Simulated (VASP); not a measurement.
# Al2O3 (P1) in VASP: convergence with ENCUT

Aim: find how far ENCUT must go before the results for Al2O3 settle, at PBEsol. This setting moves, with any that are tied to it; all else stays.

Everything below comes from runs of VASP 6.6.1. Logs are shortened: lines on timing, memory, paths and dates and some standing lists are left out, and cuts for length are marked.

**1. The cell of the first run**

The typed cell holds 10 atoms: a = 5.252 Å, b = 5.252 Å, c = 5.252 Å, α = 54.35°, β = 54.35°, γ = 54.35°.

The cell comes from a database or a generator and needn't be the stable form of this composition.

The cell isn't the ideal one: atoms moved at random, drawn with an rms of 0.02 Å.

**2. With ENCUT 200 eV**

INCAR

```
SYSTEM = Al2O3
  PREC = Accurate
  ENCUT = 200
  EDIFF = 1E-6
  ISMEAR = 0
  SIGMA = 0.02
  LREAL = .False.
  LASPH = .True.
  NELM = 60
  ALGO = Fast
  ISIF = 2
  LWAVE = .False.
  LCHARG = .False.
  GGA = PS
```

KPOINTS

```
regular mesh
0
Gamma
  5 5 5
  0 0 0
```

POSCAR

```
Al2O3
1.0
    2.3988000139      1.3849478338      4.4627087000
   -2.3988000139      1.3849478338      4.4627087000
    0.0000000000     -2.7698956675      4.4627087000
Al O
4 6
Direct
    0.6977970000      0.6897110000      0.6929920000
    0.3041710000      0.3079640000      0.3100300000
    0.4983800000      0.5018910000      0.5030280000
    0.0043190000     -0.0033330000      0.0017130000
    0.1089580000      0.3958010000      0.7203410000
    0.2745900000      0.8891070000      0.6082430000
    0.6035910000      0.2800320000      0.8897600000
    0.3995270000      0.7129630000      0.1114180000
    0.7182570000      0.1096000000      0.3999930000
    0.8955940000      0.6034960000      0.2749640000
```

Potentials or basis: VASP PAW PBE potentials, release 64 (Al, O_s).

Launch:

```console
> cat potpaw_PBE.64/Al/POTCAR potpaw_PBE.64/O_s/POTCAR > POTCAR
> mpirun -np 1 vasp_std > vasp.out
```

Run time: 27 s. Hardware: 1 thread of Intel Xeon Platinum 8488C (Sapphire Rapids), shared host; peak memory 0.15 GiB.

Results:

```yaml
Free_energy: -77.7380 eV
Largest_force: 0.608 eV/Å
Band_gap_on_the_k_mesh: 5.95 eV, indirect (least direct gap 6.01 eV)
```

**3. With ENCUT 250 eV**

Changes to INCAR since step 2:

```diff
@@ -2,3 +2,3 @@
   PREC = Accurate
-  ENCUT = 200
+  ENCUT = 250
   EDIFF = 1E-6
```

KPOINTS is that of step 2.

POSCAR is that of step 2.

Potentials or basis: VASP PAW PBE potentials, release 64 (Al, O_s).

Launch:

```console
> cat potpaw_PBE.64/Al/POTCAR potpaw_PBE.64/O_s/POTCAR > POTCAR
> mpirun -np 1 vasp_std > vasp.out
```

It took 75 s on 1 thread of Intel Xeon Platinum 8488C (Sapphire Rapids), shared host; peak memory 0.17 GiB.

Results:

```
Free energy            : -77.9971 eV
Largest force          : 0.597 eV/Å
Band gap on the k mesh : 5.94 eV, indirect (least direct gap 5.95 eV)
```

**4. With ENCUT 300 eV**

Changes to INCAR since step 3:

```diff
@@ -2,3 +2,3 @@
   PREC = Accurate
-  ENCUT = 250
+  ENCUT = 300
   EDIFF = 1E-6
```

KPOINTS is that of step 3.

POSCAR is that of step 3.

Launch:

```console
> cat potpaw_PBE.64/Al/POTCAR potpaw_PBE.64/O_s/POTCAR > POTCAR
> mpirun -np 1 vasp_std > vasp.out
```

Run time: 2 min. Hardware: 1 thread of Intel Xeon Platinum 8488C (Sapphire Rapids), shared host; peak memory 0.19 GiB.

What came out:

```yaml
Free_energy: -77.7528 eV
Largest_force: 0.601 eV/Å
Band_gap_on_the_k_mesh: 5.92 eV, indirect (least direct gap 5.93 eV)
```

**5. With ENCUT 350 eV**

Changes to INCAR since step 4:

```diff
@@ -2,3 +2,3 @@
   PREC = Accurate
-  ENCUT = 300
+  ENCUT = 350
   EDIFF = 1E-6
```

KPOINTS is that of step 4.

POSCAR is that of step 4.

Launch:

```console
> cat potpaw_PBE.64/Al/POTCAR potpaw_PBE.64/O_s/POTCAR > POTCAR
> mpirun -np 1 vasp_std > vasp.out
```

It took 94 s on 1 thread of Intel Xeon Platinum 8488C (Sapphire Rapids), shared host; peak memory 0.21 GiB.

What came out:

```yaml
Free_energy: -77.7524 eV
Pressure: 2.8 GPa
Largest_force: 0.600 eV/Å
Band_gap_on_the_k_mesh: 5.91 eV, indirect (least direct gap 5.93 eV)
```

**6. With ENCUT 400 eV**

Changes to INCAR since step 5:

```diff
@@ -2,3 +2,3 @@
   PREC = Accurate
-  ENCUT = 350
+  ENCUT = 400
   EDIFF = 1E-6
```

KPOINTS is that of step 5.

POSCAR is that of step 5.

Potentials or basis: VASP PAW PBE potentials, release 64 (Al, O_s).

Launch:

```console
> cat potpaw_PBE.64/Al/POTCAR potpaw_PBE.64/O_s/POTCAR > POTCAR
> mpirun -np 1 vasp_std > vasp.out
```

Run time: 3.3 min. Hardware: 1 thread of Intel Xeon Platinum 8488C (Sapphire Rapids), shared host; peak memory 0.24 GiB.

Results:

* Free energy: -77.7823 eV
* Pressure: 2.7 GPa
* Largest force: 0.599 eV/Å
* Band gap on the k mesh: 5.91 eV, indirect (least direct gap 5.93 eV)

**7. With ENCUT 450 eV**

Changes to INCAR since step 6:

```diff
@@ -2,3 +2,3 @@
   PREC = Accurate
-  ENCUT = 400
+  ENCUT = 450
   EDIFF = 1E-6
```

KPOINTS is that of step 6.

POSCAR is that of step 6.

Launch:

```console
> cat potpaw_PBE.64/Al/POTCAR potpaw_PBE.64/O_s/POTCAR > POTCAR
> mpirun -np 1 vasp_std > vasp.out
```

It took 2.9 min on 1 thread of Intel Xeon Platinum 8488C (Sapphire Rapids), shared host; peak memory 0.25 GiB.

What came out:

```
Free energy            : -77.8071 eV
Pressure               : 2.5 GPa
Largest force          : 0.598 eV/Å
Band gap on the k mesh : 5.91 eV, indirect (least direct gap 5.93 eV)
```

**8. With ENCUT 500 eV**

Changes to INCAR since step 7:

```diff
@@ -2,3 +2,3 @@
   PREC = Accurate
-  ENCUT = 450
+  ENCUT = 500
   EDIFF = 1E-6
```

KPOINTS is that of step 7.

POSCAR is that of step 7.

Launch:

```console
> cat potpaw_PBE.64/Al/POTCAR potpaw_PBE.64/O_s/POTCAR > POTCAR
> mpirun -np 1 vasp_std > vasp.out
```

Wall time 5 min (1 thread of Intel Xeon Platinum 8488C (Sapphire Rapids), shared host); peak memory 0.3 GiB.

What came out:

```yaml
Free_energy: -77.8189 eV
Pressure: 2.7 GPa
Largest_force: 0.597 eV/Å
Band_gap_on_the_k_mesh: 5.91 eV, indirect (least direct gap 5.93 eV)
```

**9. With ENCUT 600 eV**

Changes to INCAR since step 8:

```diff
@@ -2,3 +2,3 @@
   PREC = Accurate
-  ENCUT = 500
+  ENCUT = 600
   EDIFF = 1E-6
```

KPOINTS is that of step 8.

POSCAR is that of step 8.

Potentials or basis: VASP PAW PBE potentials, release 64 (Al, O_s).

Launch:

```console
> cat potpaw_PBE.64/Al/POTCAR potpaw_PBE.64/O_s/POTCAR > POTCAR
> mpirun -np 1 vasp_std > vasp.out
```

Wall time 4.9 min (1 thread of Intel Xeon Platinum 8488C (Sapphire Rapids), shared host); peak memory 0.34 GiB.

What came out:

- Free energy: -77.8237 eV
- Pressure: 3.0 GPa
- Largest force: 0.596 eV/Å
- Band gap on the k mesh: 5.92 eV, indirect (least direct gap 5.93 eV)

**10. With ENCUT 800 eV**

Changes to INCAR since step 9:

```diff
@@ -2,3 +2,3 @@
   PREC = Accurate
-  ENCUT = 600
+  ENCUT = 800
   EDIFF = 1E-6
```

KPOINTS is that of step 9.

POSCAR is that of step 9.

Potentials or basis: VASP PAW PBE potentials, release 64 (Al, O_s).

Launch:

```console
> cat potpaw_PBE.64/Al/POTCAR potpaw_PBE.64/O_s/POTCAR > POTCAR
> mpirun -np 1 vasp_std > vasp.out
```

OUTCAR:

```text
SYSTEM = Al2O3
   PREC = Accurate
   ENCUT = 800
   EDIFF = 1E-6
   ISMEAR = 0
   LREAL = .False.
   LASPH = .True.
   NELM = 60
   ISIF = 2
   GGA = PS

 ion  position               nearest neighbor table
   1  0.698  0.690  0.693-   5 1.81   9 1.84   8 1.84   7 2.00  10 2.01   6 2.03   3 2.58   4 2.79
                             4 2.79   4 2.80   2 2.83   2 2.87   2 2.88   3 3.33   3 3.36
   2  0.304  0.308  0.310-  10 1.81   6 1.85   7 1.85   8 1.98   5 1.99   9 2.01   3 2.59   4 2.77
                             4 2.79   4 2.82   1 2.83   1 2.87   1 2.88   3 3.34   3 3.34   3 3.34
   3  0.498  0.502  0.503-   7 1.89   6 1.89   8 1.91   5 1.91   9 1.92  10 1.93   1 2.58   2 2.59
                             1 3.33   2 3.34   2 3.34   2 3.34   1 3.36
   4  0.004  0.997  0.002-   6 1.90  10 1.90   8 1.91   5 1.91   9 1.93   7 1.94   2 2.77   2 2.79
                             1 2.79   1 2.79   1 2.80   2 2.82
   5  0.109  0.396  0.720-   1 1.81   3 1.91   4 1.91   2 1.99
   6  0.275  0.889  0.608-   2 1.85   3 1.89   4 1.90   1 2.03
   7  0.604  0.280  0.890-   2 1.85   3 1.89   4 1.94   1 2.00
   8  0.400  0.713  0.111-   1 1.84   3 1.91   4 1.91   2 1.98
   9  0.718  0.110  0.400-   1 1.84   3 1.92   4 1.93   2 2.01
  10  0.896  0.603  0.275-   2 1.81   4 1.90   3 1.93   1 2.01

  LATTYP: Found a trigonal (rhomboedric) cell.
 ALAT       =     5.2524366679
 COS(alpha) =     0.5828459811

  Lattice vectors:

 A1 = (   2.3988000139,   1.3849478338,   4.4627087000)
 A2 = (  -2.3988000139,   1.3849478338,   4.4627087000)
 A3 = (   0.0000000000,  -2.7698956675,   4.4627087000)

Analysis of symmetry for initial positions (statically):
[... 188 lines left out ...]

  energy without entropy =      -77.82768942  energy(sigma->0) =      -77.82768942

 E-fermi :   5.8793     XC(G=0): -11.6030

 val. band max:        5.7605047310   @ k =   0.2000   0.2000   0.2000
 cond. band min:      11.6760261681   @ k =   0.0000   0.0000   0.0000
 fundamental gap:      5.9155214371
 Fermi energy:         5.8793158312

 k-point     1 :       0.0000    0.0000    0.0000
  band No.  band energies     occupation
      1     -13.4673      2.00000
      2     -11.0567      2.00000
      3     -10.7552      2.00000
      4     -10.6928      2.00000
      5     -10.6371      2.00000
      6     -10.5879      2.00000
[... 781 lines left out ...]
     29      16.5889      0.00000
     30      16.8691      0.00000

 [... further k-points ...]

------------------------ aborting loop because EDIFF is reached ----------------------------------------

  FORCE on cell =-STRESS in cart. coord.  units (eV):
  Direction    XX          YY          ZZ          XY          YZ          ZX
  --------------------------------------------------------------------------------------
  -------------------------------------------------------------------------------------
  Total        2.2782304      1.3881248      1.3044921     -0.0992624      0.0293673      0.1216307
  in kB       41.0327838     25.0012571     23.4949650     -1.7877974      0.5289299      2.1906679
  external PRESSURE =      29.8430019 kB  Pullay stress =       0.0000000 kB

 VOLUME and BASIS-vectors are now :
 -----------------------------------------------------------------------------
  energy-cutoff  :      800.00
  volume of cell :       88.96
      direct lattice vectors                 reciprocal lattice vectors
     2.398800014  1.384947834  4.462708700     0.208437551  0.120341476  0.074693052
    -2.398800014  1.384947834  4.462708700    -0.208437551  0.120341476  0.074693052
     0.000000000 -2.769895668  4.462708700     0.000000000 -0.240682952  0.074693052

 POSITION                                       TOTAL-FORCE (eV/Angst)
 -----------------------------------------------------------------------------------
      0.01940      0.00211      9.28467        -0.357184     -0.133686      0.068843
     -0.00910     -0.01098      4.11535         0.536855      0.173363     -0.193403
     -0.00842     -0.00801      6.70879         0.170321      0.052237     -0.184420
     -2.38044      1.38157      4.47475        -0.338846     -0.051987     -0.092952
     -0.68808     -1.29620      5.46726         0.173346     -0.192165      0.030621
     -1.47410     -0.07311      7.90765        -0.009193      0.375077      0.256802
      0.77615     -1.24077      7.91409         0.186076     -0.227893      0.263088
     -0.75187      1.23212      5.46194        -0.360843      0.206321      0.124107
      1.46005      0.03860      5.47954         0.357860      0.072255     -0.287346
      0.70068      1.31454      7.91709        -0.358391     -0.273522      0.014661
 -----------------------------------------------------------------------------------
    total drift:                                0.000061     -0.000042      0.000063

  FREE ENERGIE OF THE ION-ELECTRON SYSTEM (eV)
  ---------------------------------------------------
  free  energy   TOTEN  =       -77.8276894214 eV

  energy  without entropy=      -77.8276894214  energy(sigma->0) =      -77.82768942
```

OSZICAR:

```text
N       E                     dE             d eps       ncg     rms          rms(c)
DAV:   1     0.498529372526E+03    0.49853E+03   -0.30537E+04  3780   0.216E+03
DAV:   2    -0.587529189559E+02   -0.55728E+03   -0.53671E+03  4224   0.524E+02
DAV:   3    -0.850339770429E+02   -0.26281E+02   -0.26201E+02  4524   0.117E+02
[... 11 lines left out ...]
RMM:  15    -0.778278057193E+02    0.24250E-03   -0.62041E-04  4496   0.200E-01    0.990E-01
RMM:  16    -0.778277487982E+02    0.56921E-04   -0.21177E-04  4484   0.764E-02    0.565E-01
RMM:  17    -0.778276885798E+02    0.60218E-04   -0.18334E-04  4458   0.892E-02    0.119E-01
RMM:  18    -0.778276892645E+02   -0.68472E-06   -0.35406E-05  4487   0.334E-02    0.570E-02
RMM:  19    -0.778276894214E+02   -0.15684E-06   -0.28575E-06  3323   0.137E-02
   1 F= -.77827689E+02 E0= -.77827689E+02  d E =-.851654E-19
```

It took 8.5 min on 1 thread of Intel Xeon Platinum 8488C (Sapphire Rapids), shared host; peak memory 0.44 GiB.

Results:

```yaml
Free_energy: -77.8277 eV
Pressure: 3.0 GPa
Largest_force: 0.596 eV/Å
Band_gap_on_the_k_mesh: 5.92 eV, indirect (least direct gap 5.93 eV)
```

**11. The series at a glance**

```
 ENCUT  energy less the tightest run, at zero smearing (meV/atom)  largest force (eV/Å)  gap on the mesh (eV)  SCF cycles  CPU time (s)  peak memory (GiB)
200 eV                                                       8.97                 0.608                 5.946          14            26               0.15
250 eV                                                     -16.94                 0.597                 5.938          16            74               0.17
300 eV                                                       7.48                 0.601                 5.919          17           120               0.19
350 eV                                                       7.53                 0.600                 5.914          18            94               0.21
400 eV                                                       4.54                 0.599                 5.913          18           200               0.24
450 eV                                                       2.06                 0.598                 5.914          19           180               0.25
500 eV                                                       0.87                 0.597                 5.915          19           300                0.3
600 eV                                                       0.39                 0.596                 5.915          19           290               0.34
800 eV                                                       0.00                 0.596                 5.915          19           510               0.44
```

Against the tightest run, the energy stays within 1 meV/atom from 500 eV on; the largest force stays within 0.005 eV/Å from 250 eV on; the gap on the mesh stays within 0.01 eV from 300 eV on. The tightest run that finished is the yardstick and may itself not be fully converged.

Caveats: the PAW data sets were made with another functional, which shifts forces and pressure a little; an odd mesh through Γ misses points on the zone boundary, where band edges often lie.
